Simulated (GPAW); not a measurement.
# Au (Fm-3m) in GPAW: a series of runs, part 3 of 3

GPAW 26.7.0. The steps go on from the part before.

### Step 4. Equation of state, LDA

The input, run.py:

```python
import spglib
from ase import Atoms
from ase.eos import EquationOfState
from ase.io import Trajectory, read
from ase.units import GPa
from gpaw import GPAW, PW, setup_paths

setup_paths.insert(0, '.')

atoms = read('Au.cif')
cell, positions, numbers = spglib.find_primitive(
    (atoms.cell[:], atoms.get_scaled_positions(), atoms.numbers), symprec=1e-4)
atoms = Atoms(numbers, cell=cell, scaled_positions=positions, pbc=True)

traj = Trajectory('eos.traj', 'w')
volumes, energies = [], []
for x in [0.94, 0.96, 0.98, 1.0, 1.02, 1.04, 1.06]:
    a = atoms.copy()
    a.set_cell(atoms.cell * x**(1 / 3), scale_atoms=True)
    calc = GPAW(mode=PW(600),
                xc='LDA',
                kpts={'size': (11, 11, 11), 'gamma': True},
                occupations={'name': 'fermi-dirac', 'width': 0.05},
                setups={'Au': 'jth'},
                nbands=-9,
                convergence={'density': 1e-05, 'energy': 1e-05},
                maxiter=150,
                txt=f'eos-{x:.2f}.txt')
    a.calc = calc
    energies.append(a.get_potential_energy(force_consistent=True))
    volumes.append(a.get_volume())
    p = -a.get_stress()[:3].mean() / GPa
    calc.write(f'eos-{x:.2f}.gpw')
    traj.write(a)
    print(f'{x:.2f} {volumes[-1]:10.4f} A^3 {energies[-1]:14.6f} eV {p:9.3f} GPa', flush=True)

v0, e0, B = EquationOfState(volumes, energies, eos='birchmurnaghan').fit()
print(f'V0 = {v0:.4f} A^3, E0 = {e0:.6f} eV, B0 = {B / GPa:.2f} GPa')
```

The input, Au.cif:

```cif
data_Au
_cell_length_a 4.07000000
_cell_length_b 4.07000000
_cell_length_c 4.07000000
_cell_angle_alpha 90.00000000
_cell_angle_beta 90.00000000
_cell_angle_gamma 90.00000000
_space_group_name_H-M_alt 'Fm-3m'
_space_group_name_Hall '-F 4 2 3'
_space_group_IT_number 225
loop_
_space_group_symop_operation_xyz
'x,y,z'
'-x,-y,-z'
'-y,x,z'
'y,-x,-z'
'-x,-y,z'
'x,y,-z'
'y,-x,z'
'-y,x,-z'
'x,-y,-z'
'-x,y,z'
'-y,-x,-z'
'y,x,z'
'-x,y,-z'
'x,-y,z'
'y,x,-z'
'-y,-x,z'
'z,x,y'
'-z,-x,-y'
'z,-y,x'
'-z,y,-x'
'z,-x,-y'
'-z,x,y'
'z,y,-x'
'-z,-y,x'
'-z,x,-y'
'z,-x,y'
'-z,-y,-x'
'z,y,x'
'-z,-x,y'
'z,x,-y'
'-z,y,x'
'z,-y,-x'
'y,z,x'
'-y,-z,-x'
'x,z,-y'
'-x,-z,y'
'-y,z,-x'
'y,-z,x'
'-x,z,y'
'x,-z,-y'
'-y,-z,x'
'y,z,-x'
'-x,-z,-y'
'x,z,y'
'y,-z,-x'
'-y,z,x'
'x,-z,y'
'-x,z,-y'
'x,y+1/2,z+1/2'
'-x,-y+1/2,-z+1/2'
'-y,x+1/2,z+1/2'
[... 62 lines left out ...]
'-z+1/2,-x,-y+1/2'
'z+1/2,-y,x+1/2'
'-z+1/2,y,-x+1/2'
'z+1/2,-x,-y+1/2'
'-z+1/2,x,y+1/2'
'z+1/2,y,-x+1/2'
'-z+1/2,-y,x+1/2'
'-z+1/2,x,-y+1/2'
'z+1/2,-x,y+1/2'
'-z+1/2,-y,-x+1/2'
'z+1/2,y,x+1/2'
'-z+1/2,-x,y+1/2'
'z+1/2,x,-y+1/2'
'-z+1/2,y,x+1/2'
'z+1/2,-y,-x+1/2'
'y+1/2,z,x+1/2'
'-y+1/2,-z,-x+1/2'
'x+1/2,z,-y+1/2'
'-x+1/2,-z,y+1/2'
'-y+1/2,z,-x+1/2'
'y+1/2,-z,x+1/2'
'-x+1/2,z,y+1/2'
'x+1/2,-z,-y+1/2'
'-y+1/2,-z,x+1/2'
'y+1/2,z,-x+1/2'
'-x+1/2,-z,-y+1/2'
'x+1/2,z,y+1/2'
'y+1/2,-z,-x+1/2'
'-y+1/2,z,x+1/2'
'x+1/2,-z,y+1/2'
'-x+1/2,z,-y+1/2'
'x+1/2,y+1/2,z'
'-x+1/2,-y+1/2,-z'
'-y+1/2,x+1/2,z'
'y+1/2,-x+1/2,-z'
'-x+1/2,-y+1/2,z'
'x+1/2,y+1/2,-z'
'y+1/2,-x+1/2,z'
'-y+1/2,x+1/2,-z'
'x+1/2,-y+1/2,-z'
'-x+1/2,y+1/2,z'
'-y+1/2,-x+1/2,-z'
'y+1/2,x+1/2,z'
'-x+1/2,y+1/2,-z'
'x+1/2,-y+1/2,z'
'y+1/2,x+1/2,-z'
'-y+1/2,-x+1/2,z'
'z+1/2,x+1/2,y'
'-z+1/2,-x+1/2,-y'
'z+1/2,-y+1/2,x'
'-z+1/2,y+1/2,-x'
'z+1/2,-x+1/2,-y'
'-z+1/2,x+1/2,y'
'z+1/2,y+1/2,-x'
'-z+1/2,-y+1/2,x'
'-z+1/2,x+1/2,-y'
'z+1/2,-x+1/2,y'
'-z+1/2,-y+1/2,-x'
'z+1/2,y+1/2,x'
'-z+1/2,-x+1/2,y'
'z+1/2,x+1/2,-y'
'-z+1/2,y+1/2,x'
'z+1/2,-y+1/2,-x'
'y+1/2,z+1/2,x'
'-y+1/2,-z+1/2,-x'
'x+1/2,z+1/2,-y'
'-x+1/2,-z+1/2,y'
'-y+1/2,z+1/2,-x'
'y+1/2,-z+1/2,x'
'-x+1/2,z+1/2,y'
'x+1/2,-z+1/2,-y'
'-y+1/2,-z+1/2,x'
'y+1/2,z+1/2,-x'
'-x+1/2,-z+1/2,-y'
'x+1/2,z+1/2,y'
'y+1/2,-z+1/2,-x'
'-y+1/2,z+1/2,x'
'x+1/2,-z+1/2,y'
'-x+1/2,z+1/2,-y'
loop_
_atom_site_label
_atom_site_type_symbol
_atom_site_symmetry_multiplicity
_atom_site_Wyckoff_symbol
_atom_site_fract_x
_atom_site_fract_y
_atom_site_fract_z
_atom_site_occupancy
Au1 Au 4 a 0.0000000000 0.0000000000 0.0000000000 1
```

Potentials or basis: JTH PAW 2.0, LDA, pw.

Started as:

```console
> OMP_NUM_THREADS=1 python run.py
```

It took 71 s on 1 thread of AMD EPYC 7B13 (Zen 3), shared host; peak memory 0.2 GiB.

Results (log left out):

| Quantity | Value |
| --- | --- |
| Equilibrium volume | 16.56 Å³/atom |
| Bulk modulus | 197 GPa |
| Pressure derivative of the bulk modulus | 5.7 |

Energy against volume, from the lowest point:
```csv
volume (Å³/atom),energy (meV/atom)
15.843,20.79
16.181,5.48
16.518,0.00
16.855,3.10
17.192,13.70
17.529,30.82
17.866,53.60
```

Caveat: the program truncates these outside data sets. LDA usually gives volumes a few per cent too small.

### Step 5. Band structure, rSCAN, spin-orbit coupling, no magnetisation

The input, run.py:

```python
import numpy as np
from ase.dft.bandgap import bandgap
from ase.io import read, write
from ase.units import GPa
from gpaw import GPAW, PW
from gpaw.spinorbit import soc_eigenstates

atoms = read('POSCAR')

calc = GPAW(mode=PW(600),
            xc='MGGA_X_RSCAN+MGGA_C_RSCAN',
            kpts={'size': (11, 11, 11), 'gamma': True},
            occupations={'name': 'fermi-dirac', 'width': 0.05},
            nbands=14,
            convergence={'density': 1e-05, 'energy': 1e-05},
            maxiter=150,
            txt='gpaw.txt')
atoms.calc = calc
energy = atoms.get_potential_energy()
forces = atoms.get_forces()
stress = atoms.get_stress()
calc.write('gs.gpw')
write('result.traj', atoms)
print(f'Energy: {energy:.6f} eV')
print('Forces (eV/A):')
print(forces.round(4))
print('Stress (GPa):', (stress / GPa).round(3))
print('Fermi level:', round(calc.get_fermi_level(), 4), 'eV')
print(f'Gap: {bandgap(calc)[0]:.4f} eV, direct: {bandgap(calc, direct=True)[0]:.4f} eV')

path = atoms.cell.bandpath('GXWKGLUWLK,UX', npoints=80, eps=1e-4)
bs_calc = calc.fixed_density(kpts=path, symmetry='off', nbands=21,
                             convergence={'bands': 'CBM+6.0', 'eigenstates': 1e-6}, txt='bands.txt')
bs = bs_calc.band_structure()
bs.write('bs.json')
print(f'Gap on the path: {bandgap(bs_calc)[0]:.4f} eV')

soc = soc_eigenstates(bs_calc, theta=90, phi=0, ignore_xc_potential=True)
np.savetxt('soc_bands.dat', soc.eigenvalues(), fmt='%.4f')
mesh = soc_eigenstates('gs.gpw', theta=90, phi=0, ignore_xc_potential=True)
np.savetxt('soc_mesh.dat', mesh.eigenvalues(), fmt='%.4f')
print('Fermi level with spin-orbit coupling:', round(mesh.fermi_level, 4), 'eV')
```

The input, POSCAR:

```
Au
1.0
    0.0000000000      2.0350000000      2.0350000000
    2.0350000000      0.0000000000      2.0350000000
    2.0350000000      2.0350000000      0.0000000000
Au
1
Direct
    0.0000000000      0.0000000000      0.0000000000
```

Potentials or basis: GPAW PAW data sets (gpaw-data 1.2.1), pw.

Started as:

```console
> OMP_NUM_THREADS=1 python run.py
```

Run time: 64 s. Hardware: 1 thread of AMD EPYC 7B13 (Zen 3), shared host; peak memory 0.33 GiB.

The run converged. Its results:

```yaml
Free_energy: -61.0602 eV
Pressure: 9.6 GPa
Band_gap_along_the_path: none (metal or under the smearing width)
```

Levels at the corners of the path, in eV from the Fermi level:
| point | band 6 | band 7 | band 8 | band 9 | band 10 | band 11 | band 12 | band 13 | band 14 |
| --- | --- | --- | --- | --- | --- | --- | --- | --- | --- |
| Γ | -5.77 | -4.51 | -4.51 | -3.28 | -3.28 | -3.28 | -3.28 | 16.39 | 16.39 |
| X | -2.57 | -2.33 | -2.33 | -1.26 | -1.26 | 0.79 | 0.79 | 6.15 | 6.15 |
| W | -5.45 | -3.49 | -3.49 | -1.86 | -1.86 | 5.12 | 5.12 | 5.60 | 5.60 |
| K | -4.31 | -3.27 | -3.27 | -2.17 | -2.17 | 3.99 | 3.99 | 4.86 | 4.86 |
| Γ | -5.77 | -4.51 | -4.51 | -3.28 | -3.28 | -3.28 | -3.28 | 16.39 | 16.39 |
| L | -4.66 | -2.61 | -2.61 | -1.86 | -1.86 | -1.15 | -1.15 | 3.29 | 3.29 |
| U | -4.31 | -3.27 | -3.27 | -2.17 | -2.17 | 3.99 | 3.99 | 4.86 | 4.86 |
| W | -5.45 | -3.49 | -3.49 | -1.86 | -1.86 | 5.12 | 5.12 | 5.60 | 5.60 |
| L | -4.66 | -2.61 | -2.61 | -1.86 | -1.86 | -1.15 | -1.15 | 3.29 | 3.29 |
| K | -4.31 | -3.27 | -3.27 | -2.17 | -2.17 | 3.99 | 3.99 | 4.86 | 4.86 |
| U | -4.31 | -3.27 | -3.27 | -2.17 | -2.17 | 3.99 | 3.99 | 4.86 | 4.86 |
| X | -2.57 | -2.33 | -2.33 | -1.26 | -1.26 | 0.79 | 0.79 | 6.15 | 6.15 |

Caveat: with this Au data set, volumes or pressures lay over 1.5 % or 2 GPa off other programs in two to four cells of ten; spin-orbit coupling was added after a scalar SCF, so levels and gaps hold it while energy, forces, pressure and moments don't; this program's spin-orbit splittings come out too wide for heavy elements; the PAW data sets were made with another functional, which shifts forces and pressure a little.

### Step 6. Equation of state, RPBE+D3

The input, run.py:

```python
from ase import Atoms
from ase.calculators.mixing import SumCalculator
from ase.eos import EquationOfState
from ase.io import Trajectory
from ase.units import GPa
from dftd3.ase import DFTD3
from gpaw import GPAW, PW

atoms = Atoms(['Au'],
              cell=[[0.0, 2.035, 2.035],
                    [2.035, 0.0, 2.035],
                    [2.035, 2.035, 0.0]],
              scaled_positions=[[0.0, 0.0, 0.0]],
              pbc=True)

traj = Trajectory('eos.traj', 'w')
volumes, energies = [], []
for x in [0.94, 0.96, 0.98, 1.0, 1.02, 1.04, 1.06]:
    a = atoms.copy()
    a.set_cell(atoms.cell * x**(1 / 3), scale_atoms=True)
    calc = GPAW(mode=PW(600),
                xc='RPBE',
                kpts={'size': (11, 11, 11), 'gamma': True},
                occupations={'name': 'fermi-dirac', 'width': 0.05},
                nbands=14,
                convergence={'density': 1e-05, 'energy': 1e-05},
                maxiter=150,
                txt=f'eos-{x:.2f}.txt')
    a.calc = SumCalculator([calc, DFTD3(method='rpbe', damping='d3zero')])
    energies.append(a.get_potential_energy())
    volumes.append(a.get_volume())
    p = -a.get_stress()[:3].mean() / GPa
    calc.write(f'eos-{x:.2f}.gpw')
    traj.write(a)
    print(f'{x:.2f} {volumes[-1]:10.4f} A^3 {energies[-1]:14.6f} eV {p:9.3f} GPa', flush=True)

v0, e0, B = EquationOfState(volumes, energies, eos='birchmurnaghan').fit()
print(f'V0 = {v0:.4f} A^3, E0 = {e0:.6f} eV, B0 = {B / GPa:.2f} GPa')
```

Potentials or basis: the program's PAW data sets (release 1.2.1) made for this functional, pw.

Started as:

```console
> OMP_NUM_THREADS=1 python run.py
```

It took 55 s on 1 thread of AMD EPYC 7B13 (Zen 3), shared host; peak memory 0.2 GiB.

It converged, with:

```
Equilibrium volume : 18.42 Å³/atom (rough: see the caveat)
Bulk modulus       : 110 GPa (rough)
```

Energy against volume, from the lowest point:
| volume (Å³/atom) | energy (meV/atom) |
| --- | --- |
| 15.843 | 172.73 |
| 16.181 | 122.25 |
| 16.518 | 82.02 |
| 16.855 | 50.69 |
| 17.192 | 27.19 |
| 17.529 | 10.57 |
| 17.866 | 0.00 |

Caveat: with this Au data set, volumes or pressures lay over 1.5 % or 2 GPa off other programs in two to four cells of ten; the minimum lies near or beyond the end of the volumes run.

### Step 7. How close it comes

Step 4. Measured bulk modulus of Au: 167 GPa (quoted in “Exploring toroidal anvil profiles for larger sample volumes above 4 Mbar”, 2024, pmc:11102561). This calculation gives 197 GPa (+17.9 %). The fit is for a static lattice scaled at fixed shape and fixed fractional positions.
